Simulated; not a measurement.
# PIr2 (Fm-3m): a run that goes wrong, beside a sound one

Two runs on PIr2: the first has a flaw, the second is sound.

Everything below comes from runs of the program. Logs are shortened: lines on timing, memory, paths and dates and some standing lists are left out, and cuts for length are marked.

### 1 Starting point

Symmetry: Fm-3m, No. 225, cubic system. Conventional cell: a = 5.535 Å, b = 5.535 Å, c = 5.535 Å, α = 90.00°, β = 90.00°, γ = 90.00°. Around Ir (site symmetry -43m) lie 4 P at 2.40 Å. P (site symmetry m-3m) has 8 Ir at 2.40 Å as nearest neighbours.

### 2 A run with an altered input

input.yaml

```yaml
crystal:
  lattice:
    - [0.0, 2.7675, 2.7675]
    - [2.7675, 0.0, 2.7675]
    - [2.7675, 2.7675, 0.0]
  atoms:
    - { symbol: Ir, position: [0.75, 0.75, 0.75] }
    - { symbol: Ir, position: [0.25, 0.25, 0.25] }
    - { symbol: P, position: [0.0, 0.0, 0.0] }
hamiltonian:
  xc: pbe
  pseudopotentials: { kind: paw }
kpoints:
  mp_grid: { grid: [8, 8, 8] }
scf:
  occupations: { method: fermi_dirac, width: 0.05 }
  max_iter: 100
output:
  forces: true
  stress: true
  eigenvalues: true
relax:
  f_tol: 0.01
  max_steps: 40
  cell: { stress_tol: 0.05 }
basis:
  ecutwfc: "40 Ry/bohr"
```

Potentials or basis: built-in PAW.

Launch:

```console
$ dft run input.yaml --threads 2 --pin off --max-ram 5632MiB --backend cpu --events-out ev --progress --plain --runs-dir out
```

Log:

```text
Error: YAML parse error: error: line 27 column 12: unknown unit factor `Ry/bohr`
  --> <input>:27:12
   |
25 |   cell: { stress_tol: 0.05 }
26 | basis:
27 |   ecutwfc: "40 Ry/bohr"
   |            ^ unknown unit factor `Ry/bohr`
```

It took 0.02 s on 2 threads of Arm Neoverse V2, shared host; peak memory 0.023 GiB.

The program refused the input. The input was made wrong on purpose: a cutoff in the wrong unit (basis.ecutwfc = 40 Ry/bohr).

### 3 Relaxation of cell and atoms, PBE

input.yaml: that of step 2 with these lines changed.

```diff
@@ -16,3 +16,2 @@
   occupations: { method: fermi_dirac, width: 0.05 }
-  max_iter: 100
 output:
@@ -21,2 +20,6 @@
   eigenvalues: true
+  write_density: true
+  write_potential: true
+  elf: true
+  volumetric_format: npy
 relax:
@@ -25,3 +28 @@
   cell: { stress_tol: 0.05 }
-basis:
-  ecutwfc: "40 Ry/bohr"
```

Potentials or basis: built-in PAW.

Launch:

```console
$ dft run input.yaml --threads 2 --pin off --max-ram 5632MiB --backend cpu --events-out ev --progress --plain --runs-dir out
```

Run time: 5.2 s. Hardware: 2 threads of Arm Neoverse V2, shared host; peak memory 0.33 GiB.

Results (log left out):

* Free energy: -24627.4987 eV
* Relaxed volume: 14.53 Å³/atom
* Relaxed cell: a = 3.950 Å, b = 3.950 Å, c = 3.950 Å, α = 60.00°, β = 60.00°, γ = 60.00°
* Space group after relaxing (to 0.05 Å): Fm-3m (No. 225)
* Energy gained by relaxing: 9.9 meV/atom
* Ionic steps: 5
* Pressure after relaxing: 0.0 GPa
* Band gap on the k mesh: none (metal or under the smearing width)

Step by step:
```csv
step,energy change (eV),largest force (eV/Å),volume (Å³)
1,0.0000,0.0000,42.39
2,-0.0262,0.0000,43.98
3,-0.0293,0.0000,43.61
4,-0.0294,0.0000,43.59
5,-0.0298,0.0000,43.59
```

Final structure:
```
Ir P
1.0
     0.00000    2.79327    2.79327
     2.79327    0.00000    2.79327
     2.79327    2.79327    0.00000
Ir P
2 1
Direct
  0.75000 0.75000 0.75000
  0.25000 0.25000 0.25000
  0.00000 0.00000 0.00000
```

Levels at points of the mesh, in eV from the Fermi level:
| k point | band 17 | band 18 | band 19 | band 20 | band 21 | band 22 | band 23 | band 24 |
| --- | --- | --- | --- | --- | --- | --- | --- | --- |
| (0.00, 0.00, 0.00) | -0.56 | 0.35 | 1.53 | 1.53 | 4.27 | 4.27 | 4.27 | 4.89 |
| (0.00, 0.00, -0.50) | -2.72 | -2.53 | -2.53 | -2.43 | 3.54 | 4.23 | 4.23 | 7.96 |
| (0.00, -0.50, -0.50) | -2.37 | -0.84 | -0.84 | -0.10 | 1.39 | 1.63 | 5.24 | 6.28 |

Caveat: the plane-wave basis is chosen anew once the cell has moved, so the energies of steps on either side of that aren't comparable.
